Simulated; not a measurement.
Crystal: LaSe.

```
CELL_PARAMETERS angstrom
0.00000 3.03000 3.03000
3.03000 0.00000 3.03000
3.03000 3.03000 0.00000
ATOMIC_POSITIONS crystal
La 0.00000 0.00000 0.00000
Se 0.50000 0.50000 0.50000
```

A run of the program on this cell left the log below. Logs are shortened: lines on timing, memory, paths and dates and some standing lists are left out, and cuts for length are marked.

```text
Warning: RAYON_NUM_THREADS=2 ignored (pool sized by the plan → 2); use --threads N
LAPW: plane waves up to 6.718 Å⁻¹, error target 1.0e-3 eV per atom; small_component_spin mean_spin; Se in spheres of 1.483 Å, 24 of its electrons in bands, Dirac shells []; La in spheres of 1.547 Å, 29 of its electrons in bands, Dirac shells [] (how accurate: hamiltonian.pseudopotentials.lapw.basis_error, Limitations)
Engine: dft, aarch64-unknown-linux-gnu
Pseudopotentials: kind: all_electron
Pseudopotential: La, LAPW, valence charge 29, lapw/all_electron/scalar/gaussian/La, Koelling and Harmon's equation, gaussian nucleus
Pseudopotential: Se, LAPW, valence charge 24, lapw/all_electron/scalar/gaussian/Se, Koelling and Harmon's equation, gaussian nucleus
Functional definition: SPW92
  exchange = slater_x
  correlation = pw_c
Crystal: 2 atoms, lattice volume = 55.636 Å³
Basis set: ecut = 171.95341785795225 eV, 283 PW (Γ), exchange–correlation at level 2
Bands: 32, of which v1, the nominal top of the filled ones, is band 27 counted from 1 (26 counted from 0)
Symmetry: 48 space group operations
Space group: Fm-3m (ITA 225), of the structure as read, at distance tolerance 3.8e-5 Å
k-points: 29 of 512
Non-local potential: La, projectors of the file, none
Non-local potential: Se, projectors of the file, none
Initial density: superposition of atomic densities (chi_scale 0.1, normalization cell, long waves kept (reshape's long-wave potential 0.00 eV rms))
Initial wavefunctions: plane waves of lowest kinetic energy (no species holds an atomic orbital)
Functional: x = slater, c = lda
iter 1 solved again at ethr=4.79e-4 eV; its pass at ethr=1.00e-1 eV (dr2=2.54e-1 eV) is discarded
SCF iter   1: F=—  HF=-296978.579958 eV  |F-HF|=—  |Δ(HF+E_count)|=         —  Δρ=1.50e-2  dr2=2.54e-1  ethr=4.79e-4  ⟨swp⟩=2.2  Hψ=5865  notcnv=0
preconditioner: auto → none  [insulator: Δε(μ)=0.148 eV  Ē_g=11.554 eV  σ=0.050 eV  W_gap=0.52  n_scr=14 (ndim 8)  ℏωp=19.3 eV  f_vac=0.000  D(μ)=1.51/eV (n_scr^D=14)  ε∞_Penn≈3.8]
iter 2 solved again at ethr=2.25e-5 eV; its pass at ethr=4.79e-4 eV (dr2=1.19e-2 eV) is discarded
SCF iter   2: F=—  HF=-296978.489753 eV  |F-HF|=—  |Δ(HF+E_count)|=   9.02e-2  Δρ=3.75e-3  dr2=1.19e-2  ethr=2.25e-5  ⟨swp⟩=2.0  Hψ=4933  notcnv=0
SCF iter   3: F=—  HF=-296978.485453 eV  |F-HF|=—  |Δ(HF+E_count)|=   4.30e-3  Δρ=2.15e-3  dr2=5.40e-3  ethr=2.24e-5  ⟨swp⟩=2.4  Hψ=2920  notcnv=0
SCF iter   4: F=—  HF=-296978.484195 eV  |F-HF|=—  |Δ(HF+E_count)|=   1.26e-3  Δρ=4.37e-4  dr2=1.37e-4  ethr=1.02e-5  ⟨swp⟩=2.1  Hψ=2873  notcnv=0
SCF iter   5: F=—  HF=-296978.483983 eV  |F-HF|=—  |Δ(HF+E_count)|=   2.12e-4  Δρ=7.26e-5  dr2=3.00e-6  ethr=2.59e-7  ⟨swp⟩=3.0  Hψ=2931  notcnv=0
SCF iter   6: F=—  HF=-296978.483983 eV  |F-HF|=—  |Δ(HF+E_count)|=   5.06e-7  Δρ=2.50e-5  dr2=1.80e-7  ethr=5.65e-9  ⟨swp⟩=2.4  Hψ=2887  notcnv=0
SCF iter   7: F=-296978.483983 eV  HF=-296978.483983 eV  |F-HF|=2.85e-9  |Δ(HF+E_count)|=   4.99e-8  Δρ=3.94e-6  dr2=4.12e-9  ethr=3.39e-10  ⟨swp⟩=3.0  Hψ=2953  notcnv=0
SCF 1 converged in 7 iterations: F = -296978.483983 eV  dr2 = 4.12e-9
NSCF: frozen V_eff on 85 k-points
SCF converged after 7 iterations
Free energy (F): -296978.483983 eV
Harris-Foulkes:  -296978.483983 eV  (|F-HF|=2.85e-9)
Internal energy: -296978.471844 eV  (E = F + TS)
E sigma→0 (E₀):  -296978.477914 eV
Entropy (-TS):   -0.012138 eV (-6.069 meV/atom)
Fermi energy:    14.135680 eV
--- Per-component energies (eV) ---
  E_band       = -3905.400592
  E_kinetic    = 314161.906466
  E_xc         = -7685.594033
  E_electrostatic = -603454.784277  (all electrons and nuclei)
  E_smearing   = -0.012138  (= −TS)
  E_closure    = 0.000000  (closes the sum)
  E_atoms      = -296964.693178  (free atoms, spherical and without spin; not in F)
  Σ components = -296978.483983   (vs F -296978.483983, Δ=0.00e0)
  Basis errors (estimates in eV, not in F): energy 3.7e-4 per atom: plane waves 3.5e-4 (2.0e-4 summed), levels above the bands 1.2e-14, relativity 4.2e-9, radial functions 1.9e-5, core shells 2.3e-11; eigenvalues (radial functions only) 1.4e-6; not estimated: angular momenta, meshes, grids; target (lapw.basis_error) 1.0e-3; muffin-tin radii Se 1.483 Å, La 1.547 Å
--- Forces (eV/Å), atoms counted from 1 ---
  atom   1  La    -0.00000000     0.00000000    -0.00000000
  atom   2  Se     0.00000000     0.00000000     0.00000000
  max |Σ_I F_I| component: 2.70e-30 eV/Å
--- Stress (GPa, compression-positive) ---
       -3.049125       0.000000       0.000000
        0.000000      -3.049125       0.000000
        0.000000       0.000000      -3.049125
  P = ⅓ Tr σ = -3.0491 GPa (-30.491 kbar)
--- Band table (eV; the first three rows and the last of 29) ---
  k-point 0: bands = ["-244.8287", "-193.5817", "-178.7026", "-178.7026", "-178.7026", "-133.6190", "-133.6190", "-133.6190", "-83.0839", "-83.0839", "-83.0839", "-83.0809", "-83.0809", "-34.3866", "-34.3866", "-34.3770", "-34.3770", "-34.3770", "-19.0685", "-2.6023", "-2.6023", "-2.6023", "0.0034", "11.2564", "11.2564", "11.2564", "14.2738", "14.2738", "14.2738", "15.1879", "15.1879", "15.1894"]
  k-point 1: bands = ["-244.8287", "-193.5817", "-178.7026", "-178.7026", "-178.7026", "-133.6190", "-133.6190", "-133.6190", "-83.0839", "-83.0839", "-83.0839", "-83.0809", "-83.0809", "-34.3866", "-34.3866", "-34.3770", "-34.3770", "-34.3770", "-19.0611", "-2.7966", "-2.6077", "-2.6077", "0.2424", "10.6608", "10.9297", "10.9297", "14.2303", "14.4772", "14.4772", "15.4447", "15.4447", "15.4770"]
  k-point 2: bands = ["-244.8287", "-193.5817", "-178.7026", "-178.7026", "-178.7026", "-133.6190", "-133.6190", "-133.6190", "-83.0839", "-83.0839", "-83.0839", "-83.0809", "-83.0809", "-34.3867", "-34.3867", "-34.3770", "-34.3770", "-34.3770", "-19.0432", "-3.1755", "-2.6206", "-2.6206", "0.7362", "9.6335", "10.3364", "10.3364", "14.3529", "14.9507", "14.9507", "15.6395", "15.6395", "15.7005"]
  k-point 28: bands = ["-244.8287", "-193.5817", "-178.7026", "-178.7026", "-178.7026", "-133.6190", "-133.6190", "-133.6190", "-83.0839", "-83.0839", "-83.0839", "-83.0809", "-83.0809", "-34.3868", "-34.3866", "-34.3769", "-34.3769", "-34.3768", "-19.0013", "-2.9960", "-2.9697", "-2.9697", "0.6297", "9.6879", "10.4965", "10.4965", "14.5979", "14.5979", "15.6120", "15.6120", "15.6769", "15.7831"]
```

**Question.** What input gives this log?

**Answer.** Band structure with LDA, no spin polarisation. The files as run (others can give the same):

input.yaml
```yaml
crystal:
  lattice:
    - [0.0, 3.03, 3.03]
    - [3.03, 0.0, 3.03]
    - [3.03, 3.03, 0.0]
  atoms:
    - { symbol: La, position: [0.0, 0.0, 0.0] }
    - { symbol: Se, position: [0.5, 0.5, 0.5] }
kpoints:
  mp_grid: { grid: [8, 8, 8] }
  band_path:
    path:
      - [0.0, 0.0, 0.0]
      - [0.5, 0.0, 0.5]
      - [0.5, 0.25, 0.75]
      - [0.375, 0.375, 0.75]
      - [0.0, 0.0, 0.0]
      - [0.5, 0.5, 0.5]
      - [0.625, 0.25, 0.625]
      - [0.5, 0.25, 0.75]
    npoints: 12
scf:
  occupations: { method: fermi_dirac, width: 0.05 }
hamiltonian:
  xc: lda
  pseudopotentials: { kind: all_electron, lapw: { basis_error: 0.001 } }
output:
  forces: true
  stress: true
  eigenvalues: true
```

Potentials or basis: all-electron LAPW, scalar-relativistic.
Run with:
```bash
$ dft run input.yaml --threads 2 --pin off --max-ram 6144MiB --backend cpu --events-out ev --progress --plain --runs-dir out
```

Caveat: spin-orbit coupling is left out, which moves the levels of the heavy elements.

Cost: the LDA band structure behind this (2 atoms in its input) took 7.2 s of wall time on 2 threads of Arm Neoverse V2, with a peak memory of 0.28 GiB. The host was shared, and the program was a development build.
